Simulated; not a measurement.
## CaPd3O4: a ladder of calculations

Cell of run 1: a computed structure from the Materials Project (it need not be an observed phase), taken as it stands.

Space group Pm-3n (No. 223); a = 5.7679 Å.

```csv
site,Wyckoff,site symmetry,x,y,z
Ca,2a,m-3.,0.5000,0.5000,0.5000
Pd,6c,-4m.2,0.0000,0.5000,0.2500
O,8e,.32,0.2500,0.2500,0.2500
```

One atom of each set is listed.

All runs are DFT with the program (plane waves and PAW, scalar-relativistic unless spin–orbit coupling is named, Γ-centred meshes, Fermi–Dirac smearing where given) in this cell.

Run 1: PBE, atoms as given; 420 eV, 6×6×6 k-points, smearing 0.05 eV.
Run 2: r2SCAN, atoms as given; 500 eV, 6×6×6 k-points, smearing 0.05 eV.
Run 3: PBE with spin–orbit coupling, atoms as given; 420 eV, 6×6×6 k-points, smearing 0.05 eV.

```tsv
run	Pd V_zz (η)	O V_zz (η)
1	-7.61 (0.00)	-12.45 (0.00)
2	?	?
3	-7.53 (0.00)	-12.40 (0.00)
```

V_zz in 10²¹ V/m²; 2 of the 3 sets of like atoms are followed.

(1) Estimate the row of run 2.

Answers

(1) Pd: -8.81 (0.00); O: -12.58 (0.00). It lies nearest to run 1, from whose tensors on these sites it differs by 1.21 at most (largest principal value of the difference, on Pd). Taken one at a time, the functional (r2SCAN with its higher cutoff) moves the tensors on these sites by up to 1.21 (largest principal value of the change, on Pd), spin–orbit coupling by 0.08 (Pd).

With these PAW files V_zz is typically within 2 to 3 % of all-electron values, but misses above 10 % occur on Pd. Semilocal functionals make gaps too small and can close them, so the real compound need not be a metal. In runs 1, 2, 3 there is no gap above 0.1 eV, so the gradients can move by 10 % or more with the k-mesh.

Cost: 3 timed runs behind this (inputs of 16 atoms) needed 29 s to 4.9 min of wall time each, on one thread of Intel Xeon Platinum 8259CL (Skylake/Cascade Lake). Launch command: `dft run input.yaml --threads 1 --pin off --max-ram 2560MiB --backend cpu --events-out ev --progress --plain --runs-dir out`. The hosts were shared, so the times are rough. The program was a development build.
